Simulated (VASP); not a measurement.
Here is a VASP 6.6.1 calculation.

INCAR

```
SYSTEM = Ta2O5
PREC = Accurate
ENCUT = 600
EDIFF = 1E-7
ISMEAR = -1
SIGMA = 0.05
LREAL = .False.
LASPH = .True.
NELM = 80
ALGO = Normal
ISIF = 3
LWAVE = .False.
LCHARG = .False.
METAGGA = R2SCAN
LMIXTAU = .True.
IBRION = 2
NSW = 40
EDIFFG = -0.005
```

File KPOINTS:

```
regular mesh
0
Gamma
  7 2 7
  0 0 0
```

Contents of POSCAR:

```
Ta2O5
1.0
    3.8408541300      0.0000000000      0.0000000000
    0.0000000000     13.0373230544      0.0000000000
    0.0000000000      0.0000000000      3.8741645114
Ta O
4 10
Direct
    0.0000000000      0.1457969300      0.0227119700
    0.5000000000      0.3542030700      0.9772880300
    0.5000000000      0.6457969300      0.9772880300
    0.0000000000      0.8542030700      0.0227119700
    0.5000000000      0.1852255400      0.0020583700
    0.0000000000      0.3147744600      0.9979416300
    0.0000000000      0.6852255400      0.9979416300
    0.5000000000      0.8147744600      0.0020583700
    0.0000000000      0.8510707400      0.5076474100
    0.5000000000      0.6489292600      0.4923525900
    0.5000000000      0.3510707400      0.4923525900
    0.5000000000      0.5000000000      0.9950012200
    0.0000000000      0.0000000000      0.0049987800
    0.0000000000      0.1489292600      0.5076474100
```

Potentials or basis: VASP PAW PBE potentials, release 64 (Ta_pv, O).

Run with:

```bash
$ cat potpaw_PBE.64/Ta_pv/POTCAR potpaw_PBE.64/O/POTCAR > POTCAR
$ mpirun -np 1 vasp_std > vasp.out
```

Q: What does it give for the band gap on the k mesh?

A: 2.81 eV, indirect (least direct gap 3.42 eV).

Step by step:
```
step  energy change (eV)  largest force (eV/Å)  pressure (GPa)  volume (Å³)
   1              0.0000                0.0155            0.05       194.00
   2              0.0000                0.0114           -0.11       194.12
   3              0.0000                0.0119           -0.04       194.07
   4             -0.0001                0.0094           -0.02       194.05
   5             -0.0001                0.0076            0.01       194.03
   6             -0.0001                0.0078            0.01       194.02
   7             -0.0001                0.0096            0.01       194.01
   8             -0.0001                0.0067            0.01       194.01
   9             -0.0001                0.0043            0.01       194.01
```

Caveat: the PAW data sets were made with another functional, which shifts forces and pressure a little; spin-orbit coupling is left out, which moves the levels of the heavy elements; an odd mesh through Γ misses points on the zone boundary, where band edges often lie.

Run time: the r2SCAN cell relaxation behind this (14 atoms in its input) took 91 min of wall time on one MPI rank of Intel Xeon Platinum 8488C (Sapphire Rapids). The host was shared with other jobs.
